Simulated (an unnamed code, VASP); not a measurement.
# Sn: VASP beside the unnamed code

```xyz
2
Lattice="0.0000 3.2333 3.2333 3.2333 0.0000 3.2333 3.2333 3.2333 0.0000" Properties=species:S:1:pos:R:3 pbc="T T T"
Sn    4.8500    4.8500    4.8500
Sn    3.2333    3.2333    3.2333
```

This isn't the form of Sn at room conditions, which is tetragonal (white tin).

Alike in both runs: task relaxation of cell and atoms; functional BLYP; k mesh 7 × 7 × 7; occupations fermi-dirac, width 0.05 eV; no spin polarisation.

```csv
,VASP,unnamed code
version,VASP 6.6.1,unnamed code
potentials or method,"VASP PAW PBE potentials, release 64 (Sn_d)",unnamed-code PAW
plane-wave cutoff (eV),600,420
valence electrons in the cell,28,28
```

The unnamed code gave:

```
relaxed volume (Å³/atom)                                     : 39.62
relaxed cell length with the largest relative difference (Å) : 4.821
energy change over the relaxation (meV/atom)                 : -100
```

Task: Estimate VASP's values.

Result: Relaxed volume (Å³/atom): 39.58; relaxed cell length with the largest relative difference (Å): 4.819; energy change over the relaxation (meV/atom): -100.

Caveats: the volume moved by over 15 %; the volume moved by +17 % from the deposited cell, more than functionals usually miss; the PAW data sets were made with another functional, which shifts forces and pressure a little (VASP); the plane-wave basis is chosen anew once the cell has moved, so the energies of steps on either side of that aren't comparable (unnamed code); the PAW data sets come from PBE, with cores solved anew for the run's functional, which leaves a small shift of forces and pressure (unnamed code). Zero-point motion and thermal expansion aren't in these numbers. BLYP gives volumes clearly too large for solids.

Time and hardware:

- unnamed code: 11 s of wall time on 2 threads of an Intel Xeon at 2.5 GHz (Skylake/Cascade Lake), started by `dft run input.yaml --threads 2 --pin off --max-ram 5632MiB --backend cpu --events-out ev --progress --plain --runs-dir out`.

Each time is that of a single run on a host shared with other jobs, which can slow it. The unnamed code's time covers its whole relaxation, of 5 steps. The unnamed code was a development build.
